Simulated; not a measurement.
NaMnSe₂ (P3m1); volume scaled by 0.8.

```xyz
4
Lattice="3.7372 0.0000 0.0000 -1.8686 3.2365 0.0000 0.0000 0.0000 6.7156" Properties=species:S:1:pos:R:3 pbc="T T T"
Na    0.0000    0.0000    5.1903
Mn    0.0000    2.1577    2.2456
Se    0.0000    2.1577    0.1150
Se    1.8686    1.0788    3.2001
```

The reference geometry is a structure from the Materials Project; nothing is relaxed.

Settings: PBE, 8×8×4 k mesh, Fermi–Dirac smearing of 0.05 eV. PAW means the program on its default frozen-core files. Site moments are integrated in spheres about the atoms. Start moments (μB): Mn2 4.

Iteration by iteration:

```json
{"iteration": "1", "Harris–Foulkes energy less the last (meV)": "-3082.809", "density residual (eV)": "3.5e+01", "M (μB)": "2.5942", "∫|m| (μB)": "2.6454"}
{"iteration": "2", "Harris–Foulkes energy less the last (meV)": "-1302.525", "density residual (eV)": "8.3e+00", "M (μB)": "3.9999", "∫|m| (μB)": "4.0930"}
{"iteration": "3", "Harris–Foulkes energy less the last (meV)": "-490.822", "density residual (eV)": "2.3e+00", "M (μB)": "3.9999", "∫|m| (μB)": "4.0889"}
{"iteration": "4", "Harris–Foulkes energy less the last (meV)": "-419.115", "density residual (eV)": "4.0e+00", "M (μB)": "3.6972", "∫|m| (μB)": "3.8017"}
{"iteration": "5", "Harris–Foulkes energy less the last (meV)": "-46.554", "density residual (eV)": "4.6e-01", "M (μB)": "3.9993", "∫|m| (μB)": "4.0915"}
{"iteration": "6", "Harris–Foulkes energy less the last (meV)": "-23.495", "density residual (eV)": "1.3e-01", "M (μB)": "3.9968", "∫|m| (μB)": "4.0828"}
{"iteration": "7", "Harris–Foulkes energy less the last (meV)": "-16.787", "density residual (eV)": "1.2e-01", "M (μB)": "3.9975", "∫|m| (μB)": "4.0863"}
{"iteration": "8", "Harris–Foulkes energy less the last (meV)": "-6.064", "density residual (eV)": "2.8e-02", "M (μB)": "3.9939", "∫|m| (μB)": "4.0794"}
{"iteration": "9", "Harris–Foulkes energy less the last (meV)": "0.538", "density residual (eV)": "9.7e-04", "M (μB)": "3.9909", "∫|m| (μB)": "4.0707"}
{"iteration": "10", "Harris–Foulkes energy less the last (meV)": "0.117", "density residual (eV)": "7.3e-04", "M (μB)": "3.9912", "∫|m| (μB)": "4.0697"}
{"iteration": "11", "Harris–Foulkes energy less the last (meV)": "0.097", "density residual (eV)": "6.4e-05", "M (μB)": "3.9907", "∫|m| (μB)": "4.0682"}
{"iteration": "12", "Harris–Foulkes energy less the last (meV)": "0.000", "density residual (eV)": "3.6e-05", "M (μB)": "3.9904", "∫|m| (μB)": "4.0677"}
{"iteration": "13", "Harris–Foulkes energy less the last (meV)": "-0.001", "density residual (eV)": "1.6e-05", "M (μB)": "3.9905", "∫|m| (μB)": "4.0677"}
{"iteration": "14", "Harris–Foulkes energy less the last (meV)": "0.000", "density residual (eV)": "1.9e-06", "M (μB)": "3.9906", "∫|m| (μB)": "4.0678"}
{"iteration": "15", "Harris–Foulkes energy less the last (meV)": "0.000", "density residual (eV)": "8.7e-08", "M (μB)": "3.9905", "∫|m| (μB)": "4.0678"}
```

Site moments (μB): Na1 0.02, Mn2 3.15, Se3 0.00, Se4 0.03. Cell moment 3.99 μB.

The runs typed with the search for lower states off end where their start leads. The magnetic state is the one that this cell and start allow. It needn't be the compound's measured order, which may need a larger cell or be absent.

Time and hardware: the run behind this (4 atoms in its input) took 5.1 s of wall time on 2 threads of AMD EPYC 9R45 (Zen 5), with a peak memory of 0.5 GiB. Launch command: `dft run input.yaml --threads 2 --pin off --max-ram 6144MiB --backend cpu --events-out ev --progress --plain --runs-dir out`. The host was shared with other jobs. The program was a development build.
